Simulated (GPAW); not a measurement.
BaTiO3:

```
Ba Ti O
1.0
     3.99980    0.00000    0.00000
     0.00000    3.99980    0.00000
     0.00000    0.00000    4.01800
Ba Ti O
1 1 3
Direct
  0.00000 0.00000 0.00000
  0.50000 0.50000 0.49000
  0.00000 0.50000 0.51700
  0.50000 0.00000 0.51700
  0.50000 0.50000 0.01900
```

```yaml
Program: GPAW 26.7.0
Task: relaxation of cell and atoms
Functional: PBEsol
Dispersion: D4
Potentials_or_basis: PAW data sets generated in the run's folder for this functional
Cutoff: 800 eV
Basis: pw
k_mesh: 5 × 5 × 5
Occupations: fermi-dirac, width 0.05 eV
Spin: no spin polarisation
```

At the start: pressure -4.0 GPa; volume 12.86 Å³/atom.

Q: Where does the relaxation end?

A: Over 11 steps the energy falls by 4.1 meV/atom and the volume is 12.58 Å³/atom (-2.1 %); space group P4mm (No. 99, to 0.05 Å).

The path:
```csv
step,energy change (eV),largest force (eV/Å),pressure (GPa),volume (Å³)
1,0.0000,0.3009,-4.04,64.28
2,-0.0057,0.2345,-3.49,64.10
3,-0.0180,0.1762,-0.26,63.13
4,-0.0187,0.1129,-0.47,63.17
5,-0.0199,0.0128,-0.45,63.09
6,-0.0203,0.0302,-0.12,62.94
7,-0.0203,0.0256,0.08,62.87
8,-0.0203,0.0156,0.17,62.85
9,-0.0204,0.0065,0.24,62.84
10,-0.0205,0.0127,0.24,62.86
11,-0.0206,0.0190,0.14,62.91
```

Final structure:
```xyz
5
Lattice="3.9592 0.0000 0.0000 0.0000 3.9592 0.0000 0.0000 0.0000 4.0130" Properties=species:S:1:pos:R:3 pbc="T T T"
Ba    0.0000    0.0000    0.0061
Ti    1.9796    1.9796    1.9572
O     0.0000    1.9796    2.0674
O     1.9796    0.0000    2.0674
O     1.9796    1.9796    0.0942
```

Caveat: the real-space grid changes only in steps as the cell moves.

Run time: the PBEsol+D4 cell relaxation behind this (5 atoms in its input) took 8.1 min of wall time on one thread of Arm Neoverse V1. The host was shared with other jobs.
